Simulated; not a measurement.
# Si: distorted cells

All numbers below come from DFT PBE, scalar-relativistic, plane waves, PAW.

Settings: cutoff 420 eV, Γ-centred mesh 18×18×16 on the computed 1-atom cell, Gaussian smearing of 0.10 eV; no spin polarisation.

Reference cell:

```
CELL_PARAMETERS angstrom
2.62054 0.00000 0.00000
-1.31027 2.26946 0.00000
0.00000 0.00000 2.46635
ATOMIC_POSITIONS crystal
Si 0.00000 0.00000 0.00000
```

Each variant moves atoms of this cell by the vectors given, if any (Å), and then applies a symmetric strain (tensor components, Cartesian axes). The reference cell isn't relaxed at this level. Energies are per atom at zero smearing, counted from the lowest variant. Pressure is positive in compression.

1. strain (xx yy zz yz xz xy, %) -0.75 -0.75 5.25 0.00 0.00 0.00
2. strain (xx yy zz yz xz xy, %) -5.68 -5.68 3.32 0.00 0.00 0.00
3. strain (xx yy zz yz xz xy, %) 1.87 1.87 10.87 0.00 0.00 0.00
4. strain (xx yy zz yz xz xy, %) 2.81 2.81 -0.19 0.00 0.00 0.00
5. strain (xx yy zz yz xz xy, %) 2.40 2.40 3.90 0.00 0.00 0.00

```json
{"result": "A", "ΔE (meV/atom)": "8.7", "P (GPa)": "-5.40"}
{"result": "B", "ΔE (meV/atom)": "0.0", "P (GPa)": "-1.99"}
{"result": "C", "ΔE (meV/atom)": "17.8", "P (GPa)": "-0.68"}
{"result": "D", "ΔE (meV/atom)": "95.0", "P (GPa)": "-8.41"}
{"result": "E", "ΔE (meV/atom)": "132.7", "P (GPa)": "16.36"}
```

Which variant gave which result?

A is 5, B is 4, C is 1, D is 3, E is 2. The pressure falls as the cell grows: from the smallest volume to the largest the variants are 2, 1, 4, 5, 3.

This form isn't the element's structure at ambient conditions.

Run times: 5 timed runs behind this (PBE single point) took 5.1 to 6.1 s of wall time each (median 5.5 s), on one thread (processor not recorded). Launch command: `dft run input.yaml --threads 1 --pin off --max-ram 1331MiB --backend cpu --events-out ev --progress --plain --runs-dir out`. The program was a development build.
